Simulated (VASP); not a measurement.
# SrCu2As2 (I4/mmm) in VASP: further runs, part 2 of 2

VASP 6.6.1. The steps go on from the part before.

**4. Relaxation of cell and atoms, PBEsol, target pressure 5 GPa, at which the enthalpy is minimised**

Input file INCAR:

```
PREC = Accurate
ENCUT = 600
EDIFF = 1E-7
ISMEAR = -1
SIGMA = 0.05
LREAL = F
LASPH = T
NELM = 100
ALGO = Normal
ISIF = 3
LWAVE = F
LCHARG = F
GGA = PS
IBRION = 2
NSW = 60
EDIFFG = -0.01
PSTRESS = 50
```

Input file KPOINTS:

```
regular mesh
0
Gamma
  7 7 7
```

Input file POSCAR:

```
SrCu2As2
1.0
   -2.0927710512      2.0927710512      5.4109301917
    2.0927710512     -2.0927710512      5.4109301917
    2.0927710512      2.0927710512     -5.4109301917
Sr As Cu
1 2 2
Direct
    0.0000000000      0.0000000000      0.0000000000
    0.3702685700      0.3702685700      0.0000000000
    0.6297314300      0.6297314300      0.0000000000
    0.7500000000      0.2500000000      0.5000000000
    0.2500000000      0.7500000000      0.5000000000
```

Potentials or basis: VASP PAW PBE potentials, release 64 (Sr_sv, As, Cu).

The run is started by

```bash
cat potpaw_PBE.64/Sr_sv/POTCAR potpaw_PBE.64/As/POTCAR potpaw_PBE.64/Cu/POTCAR > POTCAR
mpirun -np 1 vasp_std > vasp.out
```

OUTCAR:

```text
PREC = Accurate
   ENCUT = 600
   EDIFF = 1E-7
   ISMEAR = -1
   LREAL = F
   LASPH = T
   NELM = 100
   ISIF = 3
   GGA = PS
   IBRION = 2
   NSW = 60
   EDIFFG = -0.01
   PSTRESS = 50

 ion  position               nearest neighbor table
   1  0.000  0.000  0.000-   3 3.28   3 3.28   3 3.28   2 3.28   3 3.28   2 3.28   2 3.28   2 3.28
                             5 3.42   5 3.42   4 3.42   4 3.42   4 3.42   5 3.42   5 3.42   4 3.42
   2  0.370  0.370  0.000-   4 2.46   5 2.46   5 2.46   4 2.46   3 2.81   1 3.28   1 3.28   1 3.28
                             1 3.28   1 4.01
   3  0.630  0.630  0.000-   4 2.46   5 2.46   5 2.46   4 2.46   2 2.81   1 3.28   1 3.28   1 3.28
                             1 3.28   1 4.01
   4  0.750  0.250  0.500-   3 2.46   2 2.46   2 2.46   3 2.46   1 3.42   1 3.42   1 3.42   1 3.42

   5  0.250  0.750  0.500-   3 2.46   2 2.46   2 2.46   3 2.46   1 3.42   1 3.42   1 3.42   1 3.42

  LATTYP: Found a body centered tetragonal cell.
 ALAT       =     4.1855421024
 C/A-ratio  =     2.5855337537

  Lattice vectors:

 A1 = (  -2.0927710512,   2.0927710512,   5.4109301917)
 A2 = (   2.0927710512,  -2.0927710512,   5.4109301917)
 A3 = (   2.0927710512,   2.0927710512,  -5.4109301917)

Analysis of symmetry for initial positions (statically):
=====================================================================
 Subroutine PRICEL returns:
[... 186 lines left out ...]
  -------------------------------------------------------------------------------------
  Total       -1.2420365     -1.2420365     -0.6470708      0.0000000      0.0000000      0.0000000
  in kB      -20.9927622    -20.9927622    -10.9367177      0.0000000      0.0000000      0.0000000
  external PRESSURE =     -67.6407474 kB  Pullay stress =      50.0000000 kB
[... 274 lines left out ...]
--------------------------------------- Ionic step        8  -------------------------------------------

 number of electron      41.9999992 magnetization

 Free energy of the ion-electron system (eV)
  ---------------------------------------------------
  ext. energy  EPLUGINS =         0.00000000
  ---------------------------------------------------
  free energy    TOTEN  =       -23.28794522 eV

  energy without entropy =      -23.26985401  energy(sigma->0) =      -23.27889962

 E-fermi :   6.2464     XC(G=0): -11.1036

 val. band max:        6.2289694650   @ k =   0.2857   0.1429   0.1429
 cond. band min:       6.2503389231   @ k =   0.4286   0.1429   0.0000
 fundamental gap:      0.0213694581
 Fermi energy:         6.2464060057

 k-point     1 :       0.0000    0.0000    0.0000
  band No.  band energies     occupation
      1     -28.7888      2.00000
      2     -10.9767      2.00000
      3     -10.8719      2.00000
      4     -10.8719      2.00000
      5      -6.9829      2.00000
      6      -4.1956      2.00000
[... 661 lines left out ...]
     24       9.1740      0.00000
     25      11.4380      0.00000

 [... further k-points ...]

------------------------ aborting loop because EDIFF is reached ----------------------------------------

  FORCE on cell =-STRESS in cart. coord.  units (eV):
  Direction    XX          YY          ZZ          XY          YZ          ZX
  --------------------------------------------------------------------------------------
  -------------------------------------------------------------------------------------
  Total        2.7047232      2.7047232      2.7216742      0.0000000      0.0000000      0.0000000
  in kB       49.5128409     49.5128409     49.8231483      0.0000000      0.0000000      0.0000000
  external PRESSURE =      -0.3837233 kB  Pullay stress =      50.0000000 kB
[... 24 lines left out ...]
  energy  without entropy=      -23.2698540093  energy(sigma->0) =      -23.27889962

  enthalpy is  TOTEN    =       -20.5566101702 eV   P V=        2.7313350509

 reached required accuracy - stopping structural energy minimisation
```

OSZICAR:

```text
N       E                     dE             d eps       ncg     rms          rms(c)
DAV:   1     0.357759808285E+03    0.35776E+03   -0.20743E+04  2000   0.222E+03
DAV:   2     0.115862627549E+02   -0.34617E+03   -0.33996E+03  2000   0.419E+02
DAV:   3    -0.252043998576E+02   -0.36791E+02   -0.35987E+02  2895   0.156E+02
[... 88 lines left out ...]
DAV:   4    -0.232879437883E+02    0.22926E-03   -0.57365E-04  3266   0.461E-01    0.311E-02
DAV:   5    -0.232879457619E+02   -0.19736E-05   -0.55229E-05  3251   0.910E-02    0.169E-02
DAV:   6    -0.232879454598E+02    0.30205E-06   -0.41061E-06  3325   0.312E-02    0.570E-03
DAV:   7    -0.232879452424E+02    0.21746E-06   -0.70154E-07  2998   0.176E-02    0.116E-03
DAV:   8    -0.232879452211E+02    0.21264E-07   -0.62207E-08  1238   0.251E-03
   8 F= -.20556610E+02 E0= -.20547565E+02  d E =-.182913E-03
```

Run time: 21 min. Hardware: 1 thread of Intel Xeon Platinum 8488C (Sapphire Rapids), shared host; peak memory 0.47 GiB.

Results:

* Free energy: -23.2879 eV
* Relaxed volume: 17.50 Å³/atom
* Relaxed cell: a = 6.037 Å, b = 6.037 Å, c = 6.037 Å, α = 140.71°, β = 140.71°, γ = 56.78°
* Space group after relaxing (to 0.05 Å): I4/mmm (No. 139)
* Energy change on relaxing (the enthalpy is what falls): +11.8 meV/atom
* Ionic steps: 8
* Pressure after relaxing: 5.0 GPa
* Band gap on the k mesh: none (metal or under the smearing width)

The path:
| step | energy change (eV) | largest force (eV/Å) | pressure (GPa) | volume (Å³) |
| --- | --- | --- | --- | --- |
| 1 | 0.0000 | 0.0006 | -1.76 | 94.79 |
| 2 | 0.2283 | 0.5755 | 9.96 | 84.23 |
| 3 | 0.0585 | 0.3361 | 5.00 | 87.92 |
| 4 | 0.0570 | 0.1876 | 5.00 | 87.71 |
| 5 | 0.0620 | 0.0126 | 5.03 | 87.44 |
| 6 | 0.0615 | 0.0026 | 5.01 | 87.45 |
| 7 | 0.0609 | 0.0021 | 5.00 | 87.47 |
| 8 | 0.0591 | 0.0016 | 4.96 | 87.52 |

Final structure:
```yaml
crystal:
  lattice:
    - [-2.02978, 2.02978, 5.31078]
    - [2.02978, -2.02978, 5.31078]
    - [2.02978, 2.02978, -5.31078]
  atoms:
    - { symbol: Sr, position: [0.00000, 0.00000, 0.00000] }
    - { symbol: As, position: [0.37340, 0.37340, 0.00000] }
    - { symbol: As, position: [0.62660, 0.62660, 0.00000] }
    - { symbol: Cu, position: [0.75000, 0.25000, 0.50000] }
    - { symbol: Cu, position: [0.25000, 0.75000, 0.50000] }
```

Levels at points of the mesh, in eV from the Fermi level:
```tsv
k point	band 17	band 18	band 19	band 20	band 21	band 22	band 23	band 24	band 25
(0.00, 0.00, 0.00)	-2.60	-2.32	-2.32	-0.02	-0.02	0.24	2.25	2.38	2.53
```

Caveat: the cell is relaxed towards a set pressure, so the enthalpy falls and the energy may rise; the PAW data sets were made with another functional, which shifts forces and pressure a little.

**5. Summary**

```csv
cell,target pressure,gap on the mesh (eV),pressure (GPa)
relaxed to 10 GPa,10 GPa,none,9.9
relaxed to 2 GPa,2 GPa,none,2.1
relaxed to 5 GPa,5 GPa,none,5.0
```

Alike in all rows: task relaxation of cell and atoms; level PBEsol; potentials or basis VASP PAW PBE potentials, release 64 (Sr_sv, As, Cu); no spin polarisation; k mesh 7 × 7 × 7; cutoff (eV) 600; smearing fermi-dirac 0.05 eV.

Caveats: the cell is relaxed towards a set pressure, so the enthalpy falls and the energy may rise; the PAW data sets were made with another functional, which shifts forces and pressure a little.

Total energies depend on the potentials used, so only differences within one code and one set of settings carry meaning.
